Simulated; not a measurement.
# ZrB: properties at the relaxed cell

An exercise on one series of results from a longer session: the logs are not shown, and one member is left open.

Method: DFT PBEsol, scalar-relativistic, plane waves, PAW.

2 further runs of the same task are left out: 2 set aside as unsound or not needed.

## Starting point

Symmetry: Fm-3m, No. 225, cubic system. The conventional cell has a = 4.862 Å, b = 4.862 Å, c = 4.862 Å, α = 90.00°, β = 90.00°, γ = 90.00°. Around Zr (site symmetry m-3m) lie 6 B at 2.43 Å. B (site symmetry m-3m) has 6 Zr at 2.43 Å in its first shell of neighbours.

Structure file:

```cif
data_structure
_symmetry_space_group_name_H-M 'P 1'
_symmetry_Int_Tables_number 1
_cell_length_a 3.4381
_cell_length_b 3.4381
_cell_length_c 3.4381
_cell_angle_alpha 60.000
_cell_angle_beta 60.000
_cell_angle_gamma 60.000
_cell_volume 28.74
loop_
_atom_site_label
_atom_site_type_symbol
_atom_site_fract_x
_atom_site_fract_y
_atom_site_fract_z
_atom_site_occupancy
Zr1 Zr 0.00000 0.00000 0.00000 1
B1 B 0.50000 0.50000 0.50000 1
```

This cell was relaxed beforehand with the same method: volume 14.37 Å³/atom, gap on the mesh none (metal).

The first run:

The input, input.yaml:

```yaml
crystal:
  lattice:
    - [0.0, 2.4311025527, 2.4311025527]
    - [2.4311025527, 0.0, 2.4311025527]
    - [2.4311025527, 2.4311025527, 0.0]
  atoms:
    - { symbol: Zr, position: [0.0, 0.0, 0.0] }
    - { symbol: B, position: [0.5, 0.5, 0.5] }
basis:
  ecutwfc: 420
kpoints:
  mp_grid: { grid: [14, 14, 14] }
  band_path:
    path:
      - [[0.0, 0.0, 0.0], [0.5, 0.0, 0.5], [0.625, 0.25, 0.625]]
      - [[0.375, 0.375, 0.75], [0.0, 0.0, 0.0], [0.5, 0.5, 0.5], [0.5, 0.25, 0.75], [0.5, 0.0, 0.5]]
    npoints: 14
hamiltonian:
  xc: pbesol
scf:
  occupations: { method: gaussian, width: 0.1 }
  n_extra_bands: 6
output:
  forces: true
  stress: true
  eigenvalues: true
  populations: true
  dos: { projected: true, de: 0.02, nscf_kmesh: { grid: [21, 21, 21] } }
  bader: true
  write_density: true
  write_potential: true
  elf: true
  volumetric_format: npy
```

Started as:

```
$ dft run input.yaml --threads 1 --pin off --max-ram 2560MiB --backend cpu --events-out ev --progress --plain --runs-dir out
```

Steps of the session up to this table: Bands, states and charges; Volume × 0.97; The cell scaled to 1.03 of its volume; Point at V/V0 = 0.94; The cell scaled to 1.06 of its volume.

One table of the session follows, with a row left open; its other results are not shown here.

It belongs to the step «Equation of state». 

```
volume (Å³/atom)  energy above the lowest point (meV/atom)  pressure (GPa)
          13.506                                      30.1           11.82
          13.937                                       7.1            5.47
          14.368                                       0.0            0.00
          14.800                                         ?               ?
          15.231                                      25.0           -8.79
```

Estimate the missing values for volume (Å³/atom) = 14.800.

Worked estimate for «energy above the lowest point (meV/atom)». A straight line through the neighbours (14.368, 0.0) and (15.231, 25.0) gives 0.0 + (25.0 − 0.0) × (14.800 − 14.368) / (15.231 − 14.368) = 12.5; a parabola fitted to 3 rows on both sides gives 6.0.

**Answer.** energy above the lowest point (meV/atom): 6.6; pressure (GPa): -4.72. In «energy above the lowest point (meV/atom)» the line misses by +5.9 and the parabola by -0.6.

Run times: 5 of the runs behind this (PBEsol single point; inputs of 2 atoms) needed 2 to 16 s of wall time each (median 2.1 s), on one thread of Arm Neoverse V1. The hosts were shared, so the times are rough. The program was a development build.
